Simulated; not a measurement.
**Trial inputs on SrAl2H2**

The reference input for the program (plane-wave DFT with PAW):

```yaml
crystal:
  lattice:
    - [4.525297939, 0.0, 0.0]
    - [-2.2626489695, 3.9190229748, 0.0]
    - [0.0, 0.0, 4.7214]
  atoms:
    - { symbol: Sr, position: [0.0, 0.0, 0.0] }
    - { symbol: Al, position: [0.3333333333, 0.6666666667, 0.4589] }
    - { symbol: Al, position: [0.6666666667, 0.3333333333, 0.5411] }
    - { symbol: H, position: [0.3333333333, 0.6666666667, 0.0976] }
    - { symbol: H, position: [0.6666666667, 0.3333333333, 0.9024] }
basis:
  ecutwfc: 420
kpoints:
  mp_grid: { grid: [6, 6, 4] }
hamiltonian:
  xc: pbe
scf:
  occupations: { method: gaussian, width: 0.1 }
output:
  forces: true
  stress: true
  eigenvalues: true
```

Command:

```bash
dft run input.yaml --threads 1 --pin off --max-ram 1331MiB --backend cpu --events-out ev --progress --plain --runs-dir out
```

The run converges in 6 SCF iterations on 24 irreducible k-points: pressure 0.27 GPa, largest force 0.124 eV/Å, no gap.

The inputs are trials, many of them unsound on purpose. Their numbers show the effect of the settings and aren't properties of the material. Each trial's input is given as a difference from the reference's; energies are extrapolated to zero smearing where there is one, and pressure is positive in compression.

Trial 1:

```diff
 hamiltonian:
+  dispersion: none
```

The run converges in 6 SCF iterations on 24 irreducible k-points: pressure 0.27 GPa, largest force 0.124 eV/Å, no gap.

Trial 2:

```diff
 hamiltonian:
+  dispersion: d3bjatm
 scf:
+  mixing: { beta: 0.093, ndim: 2, preconditioner: local_kerker }
+  initial_density: { chi_scale: 0, normalization: atom }
+  max_iter: 64
```

The run converges in 8 SCF iterations on 24 irreducible k-points: pressure -1.40 GPa, largest force 0.121 eV/Å, no gap.

Trial 3:

```diff
 basis:
-  ecutwfc: 420
+  ecutwfc: 330
 kpoints:
-  mp_grid: { grid: [6, 6, 4] }
+  mp_grid: { kspacing: 0.97 }
 hamiltonian:
-  xc: pbe
+  xc: rpbe
 scf:
-  occupations: { method: gaussian, width: 0.1 }
+  occupations: { method: fermi_dirac, width: 0.21 }
+  mixing: { algorithm: broyden, beta: 0.034, ndim: 3 }
+  initial_density: { chi_scale: 0, normalization: atom }
+  max_iter: 60
+  self_checks: high
+accuracy: high
```

The run converges in 51 SCF iterations on 4 irreducible k-points: pressure 1.91 GPa, largest force 0.084 eV/Å, no gap. It warns that the cutoff lies under the recommended one, 420 eV for these potentials. Forces of RPBE on these PAW sets can be off by 10 %.

Trial 4:

```diff
 basis:
-  ecutwfc: 420
+  ecutwfc: 500
 hamiltonian:
-  xc: pbe
+  xc: r2scan
 scf:
+  max_iter: 30
+  convergence: { dr2_threshold: "1e-5 eV" }
```

The run converges in 6 SCF iterations on 24 irreducible k-points: pressure 0.05 GPa, largest force 0.070 eV/Å, no gap. It warns that the SCF threshold is loose for the forces; that the SCF threshold is loose for the stress.

Trial 5:

```diff
 kpoints:
-  mp_grid: { grid: [6, 6, 4] }
+  mp_grid: { grid: [1, 7, 4], shift: [0, 0, 0.5] }
 hamiltonian:
+  dispersion: none
```

The run converges in 7 SCF iterations on 14 irreducible k-points: pressure 1.60 GPa, largest force 0.301 eV/Å, no gap. It warns that the mesh lowers the symmetry.

Trial 6:

```diff
 basis:
+  xc_grid: 3
 kpoints:
-  mp_grid: { grid: [6, 6, 4] }
+  mp_grid: { grid: [1, 6, 3] }
 hamiltonian:
+  dispersion: d3bjatm
```

The run converges in 6 SCF iterations on 10 irreducible k-points: pressure -0.02 GPa, largest force 0.287 eV/Å, no gap. It warns that the mesh lowers the symmetry.

Trial 7:

```diff
 basis:
-  ecutwfc: 420
+  ecutwfc: 250
```

The run converges in 6 SCF iterations on 24 irreducible k-points: energy 77.7 meV per atom above the reference, pressure 0.60 GPa (unreliable at so low a cutoff), largest force 0.221 eV/Å (unreliable too), no gap. It warns that the cutoff lies under the recommended one, 420 eV for these potentials.

Trial 8:

```diff
 hamiltonian:
-  xc: pbe
+  xc: pbesol
 scf:
+  n_extra_bands: 5
+  algorithm: direct_min
+  max_iter: 89
```

The run converges in 5 SCF iterations on 24 irreducible k-points: pressure -1.36 GPa, largest force 0.190 eV/Å, no gap.

Wall times with 5 atoms in the input: PBE single point (4 runs), 2.3 to 4.2 s each; PBE+D3(BJ)+ATM single point (2 runs), 3 to 5.4 s each; RPBE single point, 4.3 s; PBEsol single point, 8.5 s; r2SCAN single point, 11 s. They ran on one thread (processor not recorded). Each time covers all that its run computed. The program was a development build.
